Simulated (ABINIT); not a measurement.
# TaRu (Cmmm) in ABINIT: single point with PBEsol

Aim: the single point of TaRu with PBEsol.

All numbers are computed with ABINIT 10.8.3 (patched build); they aren't measurements. Logs are shortened: lines on timing, memory, paths and dates and some standing lists are left out, and cuts for length are marked. The log counts tension as positive stress, the text compression.

## Step 1: The structure

The structure is orthorhombic, space group Cmmm (No. 65). Conventional cell: a = 3.308 Å, b = 4.683 Å, c = 4.162 Å, α = 90.00°, β = 90.00°, γ = 90.00°. Ta (site symmetry mmm) has 4 Ru at 2.66 Å and 4 Ta at 2.87 Å as nearest neighbours. Around Ru (site symmetry mmm) lie 4 Ta at 2.66 Å and 4 Ru at 2.87 Å.

The cell comes from a database or a generator and needn't be the stable form of this composition.

## Step 2: Single point, PBEsol

The input, run.abi:

```
# Pseudopotentials
pp_dirpath "./"
pseudos "Ta.upf, Ru.upf"

# Structure
acell 5.4177070501 5.4177070501 7.8658394848
rprim
     0.5769668843    -0.8167675400     0.0000000000
     0.5769668843     0.8167675400     0.0000000000
     0.0000000000     0.0000000000     1.0000000000
ntypat 2
znucl 73 44
natom 2
typat 1 2
xred
     0.5000000000     0.5000000000     0.5000000000
     0.0000000000     0.0000000000     0.0000000000
chkprim 0
chksymtnons 0
tolsym 1.0e-6

# Plane-wave basis
ecut 42.0

# k points
kptopt 1
ngkpt 8 8 5
nshiftk 1
shiftk 0.0 0.0 0.0

# Exchange and correlation
ixc -116133

# Bands and occupations
nband 19
occopt 3
tsmear 0.05 eV

# SCF cycle
nstep 100
tolvrs 1.0e-10

# Output
iomode 3
prtwf 0
prteig 0
prtebands 0
enunit 1
prtden 1
prtvha 1
prtvclmb 1
prtpot 1
prtelf 1
```

Potentials or basis: PseudoDojo NC SR PBEsol v0.4.1 standard.

Launch:

```
$ mpirun --bind-to none -np 4 abinit run.abi > log 2>&1
```

run.abo:

```text
.Version 10.8.3 of ABINIT
 Symmetries : space group Cm m m (# 65); Bravais oC (1-face-center ortho.)
================================================================================
 Values of the parameters that define the memory need of the present run
     intxc =       0    ionmov =       0      iscf =       7    lmnmax =       8
     lnmax =       8     mgfft =      48  mpssoang =       4    mqgrid =    3001
     natom =       2  nloc_mem =       1    nspden =       1   nspinor =       1
    nsppol =       1      nsym =       8    n1xccc =    2501    ntypat =       2
    occopt =       3   xclevel =       2
       mpw =        2862          nfft =       49152          nkpt =          63
================================================================================
================================================================================

--------------------------------------------------------------------------------
------------- Echo of variables that govern the present computation ------------
--------------------------------------------------------------------------------
 -outvars: echo values of preprocessed input variables --------
            acell      5.4177070501E+00  5.4177070501E+00  7.8658394848E+00 Bohr
              amu      1.80947900E+02  1.01070000E+02
          chkprim           0
      chksymtnons           0
             ecut      4.20000000E+01 Hartree
           enunit           1
                       outvar_i_n : Printing only first  50 k-points.
              ixc     -116133
                       outvar_i_n : Printing only first  50 k-points.
         kptrlatt        8    0    0      0    8    0      0    0    5
          kptrlen      3.93291974E+01
            natom           2
            nband          19
            ngfft          32      32      48
             nkpt          63
            nstep         100
             nsym           8
           ntypat           2
                       prtocc : prtvol=0, do not print more k-points.
           occopt           3
        prtebands           0
           prteig           0
           prtelf           1
           prtpot           1
         prtvclmb           1
           prtvha           1
            prtwf           0
            rprim      5.7696688430E-01 -8.1676754000E-01  0.0000000000E+00
                       5.7696688430E-01  8.1676754000E-01  0.0000000000E+00
                       0.0000000000E+00  0.0000000000E+00  1.0000000000E+00
          spgroup          65
           tolsym      1.00000000E-06
           tolvrs      1.00000000E-10
           tsmear      1.83746611E-03 Hartree
            typat      1  2
                       outvars : Printing only first  50 k-points.
           xangst      1.6541219989E+00 -1.0501625602E-16  2.0812114986E+00
                       0.0000000000E+00  0.0000000000E+00  0.0000000000E+00
            xcart      3.1258375567E+00 -1.9845196265E-16  3.9329197424E+00
                       0.0000000000E+00  0.0000000000E+00  0.0000000000E+00
             xred      5.0000000000E-01  5.0000000000E-01  5.0000000000E-01
                       0.0000000000E+00  0.0000000000E+00  0.0000000000E+00
            znucl       73.00000   44.00000

================================================================================

 chkinp: Checking input parameters for consistency.

================================================================================
== DATASET  1 ==================================================================

--- !DatasetInfo
iteration_state: {dtset: 1, }
dimensions: {natom: 2, nkpt: 63, mband: 19, nsppol: 1, nspinor: 1, nspden: 1, mpw: 2862, }
cutoff_energies: {ecut:  42.0, pawecutdg:  -1.0, }
electrons: {nelect:   2.90000000E+01, charge:   0.00000000E+00, occopt:   3.00000000E+00, tsmear:   1.83746611E-03, }
meta: {optdriver: 0, ionmov: 0, optcell: 0, iscf: 7, paral_kgb: 0, }
...

 Real(R)+Recip(G) space primitive vectors, cartesian coordinates (Bohr,Bohr^-1):
 R(1)=  3.1258376 -4.4250073  0.0000000  G(1)=  0.1599571 -0.1129942  0.0000000
 R(2)=  3.1258376  4.4250073  0.0000000  G(2)=  0.1599571  0.1129942  0.0000000
 R(3)=  0.0000000  0.0000000  7.8658395  G(3)=  0.0000000  0.0000000  0.1271320
 Unit cell volume ucvol=  2.1759828E+02 bohr^3
 Angles (23,13,12)=  9.00000000E+01  9.00000000E+01  1.09525018E+02 degrees

 getcut: wavevector=  0.0000  0.0000  0.0000  ngfft=  32  32  48
         ecut(hartree)=     42.000   => boxcut(ratio)=   2.02516

--- Pseudopotential description ------------------------------------------------
- pspini: atom type   1  psp file is ./Ta.upf
12 -116133 3 -1 1432                          pspcod,pspxc,lmax,lloc,mmax
     nproj     2     2     2     2

- pspini: atom type   2  psp file is ./Ru.upf
12 -116133 2 -1 1584                          pspcod,pspxc,lmax,lloc,mmax
     nproj     2     2     2     0

   1.21659912E+03                                ecore*ucvol(ha*bohr**3)
--------------------------------------------------------------------------------

================================================================================

--- !BeginCycle
iteration_state: {dtset: 1, }
solver: {iscf: 7, nstep: 100, nline: 4, wfoptalg: 0, }
tolerances: {tolvrs: 1.00E-10, }
...

     iter   Etot(hartree)      deltaE(h)  residm     vres2
 ETOT  1  -165.70591763133    -1.657E+02 2.531E-01 2.033E+03
 ETOT  2  -163.63166539764     2.074E+00 6.118E-02 1.780E+04
 ETOT  3  -166.05723029314    -2.426E+00 4.154E-02 4.032E+02
 ETOT  4  -166.11124895132    -5.402E-02 9.064E-02 1.888E+01
 ETOT  5  -166.11330922566    -2.060E-03 6.098E-03 1.538E+00
 ETOT  6  -166.11353639377    -2.272E-04 5.762E-03 4.426E-02
 ETOT  7  -166.11354074373    -4.350E-06 8.227E-03 5.049E-03
 ETOT  8  -166.11354140747    -6.637E-07 1.040E-02 2.057E-04
 ETOT  9  -166.11354143245    -2.497E-08 5.066E-03 4.322E-07
 ETOT 10  -166.11354143249    -4.843E-11 4.311E-03 4.375E-08
 ETOT 11  -166.11354143250    -6.992E-12 1.145E-03 4.934E-11

 At SCF step   11       vres2   =  4.93E-11 < tolvrs=  1.00E-10 =>converged.

 Compute ELF
--------------------------------------------------------------------------------

 Compute kinetic energy density

 Compute gradient of the electron density
 Electron Localization Function (ELF) [min:0;max:1]
)     Maximum=    8.4679E-01  at reduced coord.    0.5938    0.6250    0.6042
)     Minimum=    1.0720E-07  at reduced coord.    0.0000    0.0000    0.0000
   Integrated=    7.7726E+01

--------------------------------------------------------------------------------
 End of ELF section

 Cartesian components of stress tensor (hartree/bohr^3)
  sigma(1 1)=  2.34382159E-04  sigma(3 2)=  0.00000000E+00
  sigma(2 2)=  3.04173407E-04  sigma(3 1)=  0.00000000E+00
  sigma(3 3)=  3.28226301E-04  sigma(2 1)=  0.00000000E+00

--- !ResultsGS
iteration_state: {dtset: 1, }
comment   : Summary of ground state results
lattice_vectors:
- [  3.1258376,  -4.4250073,   0.0000000, ]
- [  3.1258376,   4.4250073,   0.0000000, ]
- [  0.0000000,   0.0000000,   7.8658395, ]
lattice_lengths: [   5.41771,    5.41771,    7.86584, ]
lattice_angles: [ 90.000,  90.000, 109.525, ] # degrees, (23, 13, 12)
lattice_volume:   2.1759828E+02
convergence: {deltae: -6.992E-12, res2:  4.934E-11, residm:  1.145E-03, diffor: null, }
etotal    :  -1.66113541E+02
entropy   :   0.00000000E+00
fermie    :   5.56747441E-01
cartesian_stress_tensor: # hartree/bohr^3
- [  2.34382159E-04,   0.00000000E+00,   0.00000000E+00, ]
- [  0.00000000E+00,   3.04173407E-04,   0.00000000E+00, ]
- [  0.00000000E+00,   0.00000000E+00,   3.28226301E-04, ]
pressure_GPa:  -8.5005E+00
xred      :
- [  5.0000E-01,   5.0000E-01,   5.0000E-01, Ta]
- [  0.0000E+00,   0.0000E+00,   0.0000E+00, Ru]
cartesian_forces: # hartree/bohr
- [ -0.00000000E+00,  -0.00000000E+00,  -0.00000000E+00, ]
- [ -0.00000000E+00,  -0.00000000E+00,  -0.00000000E+00, ]
force_length_stats: {min:   0.00000000E+00, max:   0.00000000E+00, mean:   0.00000000E+00, }
...

 Integrated electronic density in atomic spheres:
 ------------------------------------------------
 Atom  Sphere_radius  Integrated_density
    1        2.00000          9.23586101
    2        2.00000         12.88195221
================================================================================

 ----iterations are completed or convergence reached----

 Mean square residual over all n,k,spin=   14.465E-07; max=  11.449E-04
 reduced coordinates (array xred) for    2 atoms
       0.500000000000      0.500000000000      0.500000000000
       0.000000000000      0.000000000000      0.000000000000
 rms dE/dt=  0.0000E+00; max dE/dt=  0.0000E+00; dE/dt below (all hartree)
    1       0.000000000000      0.000000000000      0.000000000000
    2       0.000000000000      0.000000000000      0.000000000000

 cartesian coordinates (angstrom) at end:
    1      1.65412199889270    -0.00000000000000     2.08121149857666
    2      0.00000000000000     0.00000000000000     0.00000000000000

 cartesian forces (hartree/bohr) at end:
    1     -0.00000000000000    -0.00000000000000    -0.00000000000000
    2     -0.00000000000000    -0.00000000000000    -0.00000000000000
 frms,max,avg= 0.0000000E+00 0.0000000E+00   0.000E+00  0.000E+00  0.000E+00 h/b

 cartesian forces (eV/Angstrom) at end:
    1     -0.00000000000000    -0.00000000000000    -0.00000000000000
    2     -0.00000000000000    -0.00000000000000    -0.00000000000000
 frms,max,avg= 0.0000000E+00 0.0000000E+00   0.000E+00  0.000E+00  0.000E+00 e/A
 length scales=  5.417707050100  5.417707050100  7.865839484800 bohr
              =  2.866927104316  2.866927104316  4.162422997153 angstroms
 Fermi (or HOMO) energy (eV) =  15.14987   Average Vxc (eV)= -13.75304
 Eigenvalues (   eV  ) for nkpt=  63  k points:
 kpt#   1, nband= 19, wtk=  0.00313, kpt=  0.0000  0.0000  0.0000 (reduced coord)
 -57.48827  -52.79036  -27.63773  -27.39178  -27.22877  -19.33132  -18.90888  -18.74783
   6.89210    9.66268   11.48537   12.44684   13.51700   14.77528   14.81899   16.10832
  17.57041   18.64832   18.83921
 prteigrs : prtvol=0 or 1, do not print more k-points.

--- !EnergyTerms
iteration_state     : {dtset: 1, }
comment             : Components of total free energy in Hartree
kinetic             :  4.96769044774601E+01
hartree             :  2.39320647749055E+01
xc                  : -3.16577404119790E+01
Ewald energy        : -1.27702924751841E+02
psp_core            :  5.59103265943602E+00
local_psp           : -9.81294246988297E+01
non_local_psp       :  1.21772961205175E+01
internal            : -1.66112791830330E+02
'-kT*entropy'       : -7.49602170406938E-04
total_energy        : -1.66113541432501E+02
total_energy_eV     : -4.52017973660754E+03
band_energy         : -1.25825343136980E+01
...

 Cartesian components of stress tensor (hartree/bohr^3)
  sigma(1 1)=  2.34382159E-04  sigma(3 2)=  0.00000000E+00
  sigma(2 2)=  3.04173407E-04  sigma(3 1)=  0.00000000E+00
  sigma(3 3)=  3.28226301E-04  sigma(2 1)=  0.00000000E+00

-Cartesian components of stress tensor (GPa)         [Pressure= -8.5005E+00 GPa]
- sigma(1 1)=  6.89576120E+00  sigma(3 2)=  0.00000000E+00
- sigma(2 2)=  8.94909060E+00  sigma(3 1)=  0.00000000E+00
- sigma(3 3)=  9.65675116E+00  sigma(2 1)=  0.00000000E+00

== END DATASET(S) ==============================================================
================================================================================

 -outvars: echo values of variables after computation  --------
            acell      5.4177070501E+00  5.4177070501E+00  7.8658394848E+00 Bohr
           etotal     -1.6611354143E+02
            fcart     -0.0000000000E+00 -0.0000000000E+00 -0.0000000000E+00
                      -0.0000000000E+00 -0.0000000000E+00 -0.0000000000E+00
            rprim      5.7696688430E-01 -8.1676754000E-01  0.0000000000E+00
                       5.7696688430E-01  8.1676754000E-01  0.0000000000E+00
                       0.0000000000E+00  0.0000000000E+00  1.0000000000E+00
           strten      2.3438215934E-04  3.0417340687E-04  3.2822630068E-04
                       0.0000000000E+00  0.0000000000E+00  0.0000000000E+00
           xangst      1.6541219989E+00 -1.0501625602E-16  2.0812114986E+00
                       0.0000000000E+00  0.0000000000E+00  0.0000000000E+00
             xred      5.0000000000E-01  5.0000000000E-01  5.0000000000E-01
                       0.0000000000E+00  0.0000000000E+00  0.0000000000E+00
 Calculation completed.
```

It took 33 s on 4 MPI ranks of Arm Neoverse V1, shared host; peak memory 0.32 GiB.

What came out:

| Quantity | Value |
| --- | --- |
| Free energy | -4520.1797 eV |
| Pressure | -8.5 GPa |
| Band gap on the k mesh | none (metal or under the smearing width) |
| Valence electrons inside the program's atomic spheres | Ta 9.24; Ru 12.88 |

Stress tensor (GPa, compression positive):
```
-6.90  0.00  0.00
 0.00 -8.95  0.00
 0.00  0.00 -9.66
```
